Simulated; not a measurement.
## ScF3 under changes of volume

One of the cells (16.150 Å³/atom); the others are scaled copies at fixed shape and fractional positions:

```
Sc F
1.0
     4.01245    0.00000    0.00000
     0.00000    4.01245    0.00000
     0.00000    0.00000    4.01245
Sc F
1 3
Direct
  0.00000 0.00000 0.00000
  0.00000 0.00000 0.50000
  0.00000 0.50000 0.00000
  0.50000 0.00000 0.00000
```

| Property | Result |
| --- | --- |
| Program | unnamed code |
| Functional | PBE |
| Potentials or basis | built-in PAW polarizable |
| Cutoff | 420 eV (not typed: the program's choice for these potentials) |
| k mesh | 7 × 7 × 7 |
| Occupations | fermi-dirac, width 0.05 eV |
| Spin | no spin polarisation |

| volume (Å³/atom) | energy over the lowest point (meV/atom) | pressure (GPa) | gap on the mesh (eV) |
| --- | --- | --- | --- |
| 15.181 | ? | ? | ? |
| 15.504 | 30.75 | 8.3 | 6.59 |
| 15.827 | 16.48 | 5.9 | 6.48 |
| 16.150 | 6.88 | 3.7 | 6.37 |
| 16.473 | 1.54 | 1.7 | 6.27 |
| 16.796 | 0.00 | -0.1 | 6.16 |
| 17.119 | 2.04 | -1.8 | 6.06 |

**Question.** What does the run at 15.181 Å³/atom give?

**Answer.** Energy over the lowest point 50.39 meV/atom; pressure 11.1 GPa; gap on the mesh 6.70 eV.

Worked out: A Birch-Murnaghan fit of order 3 (a polynomial in V^(-2/3)) to the other rows has its minimum at 16.77 Å³/atom with B0 = V·E''(V) = 91 GPa and B' = 3.8. It gives 50.13 meV/atom at 15.181 Å³/atom, against the run's 50.39, and -dE/dV = 11.0 GPa, against 11.1. A straight line through the other rows of the gap, of slope -5.35 eV per unit of ln V, extrapolates to 6.70 eV, against the run's 6.70.

Energies are extrapolated to zero smearing.

Caveats: odd divisions of the mesh miss points on the zone boundary, where band edges often lie, so the gap on the mesh can be too wide.

A mesh can miss the band edges.

Cost: 7 timed runs behind this (PBE single point; inputs of 4 atoms) needed 0.88 to 0.99 s of wall time each (median 0.96 s), on 2 threads of Arm Neoverse V1. Launch command: `dft run input.yaml --threads 2 --pin off --max-ram 5120MiB --backend cpu --events-out ev --progress --plain --runs-dir out`. The hosts were shared, and the program was a development build.
